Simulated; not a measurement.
**How much do the gradients of TiP2O7 depend on the method?**

Cell: a computed structure from the Materials Project (it need not be an observed phase), atoms as given.

Space group Pa-3 (No. 205); a = 8.1327 Å.

```csv
site,Wyckoff,site symmetry,x,y,z
Ti,4a,.-3.,0.5000,0.5000,0.0000
P,8c,.3.,0.1113,0.8887,0.3887
O13,24d,1,0.0847,0.9420,0.2137
O37,4b,.-3.,0.0000,0.0000,0.5000
```

One atom of each set is listed.

First run. Method: Kohn–Sham DFT, PBE, plane waves and PAW, scalar-relativistic, 420 eV cutoff, Γ-centred 3×3×3 k-points, Fermi–Dirac smearing 0.02 eV.

```json
{"site": "Ti", "V_zz (10²¹ V/m²)": "0.023", "η": "0.00"}
{"site": "P", "V_zz (10²¹ V/m²)": "5.07", "η": "0.00"}
{"site": "O13", "V_zz (10²¹ V/m²)": "9.70", "η": "0.04"}
{"site": "O37", "V_zz (10²¹ V/m²)": "15.58", "η": "0.00"}
```

Second run. The same atoms and settings, except that the functional is r2SCAN and the cutoff is 500 eV.

(1) Given the first result, estimate the second.

Answers

(1) 

```tsv
site	V_zz	η	change of V_zz
Ti	-0.010	0.00	-0.03
P	5.29	0.00	+0.22
O13	9.91	0.04	+0.21
O37	15.83	0.00	+0.25
```

The largest change of V_zz is on O37, from 15.58 to 15.83. In per cent, |V_zz| changes by +4 on P, +2 on O (all sites that start above 0.5).

For the first run: At this cell the PBE pressure is 6 GPa, so with PBE the cell would grow if it were relaxed. The entry's cell may itself be off. The largest force is 0.7 eV/Å, so the atoms aren't at the calculated equilibrium and relaxing them would move these values.
For the second run: The largest force is 0.3 eV/Å, so the atoms aren't at the calculated equilibrium and relaxing them would move these values.

Timing: of two timed runs behind this (inputs of 40 atoms), the shorter took 22 s of wall time and the longer 42 s, on one thread of Intel Xeon 6975P-C (Granite Rapids). Launch command: `dft run input.yaml --threads 1 --pin off --max-ram 2560MiB --backend cpu --events-out ev --progress --plain --runs-dir out`. The hosts were shared, and the program was a development build.
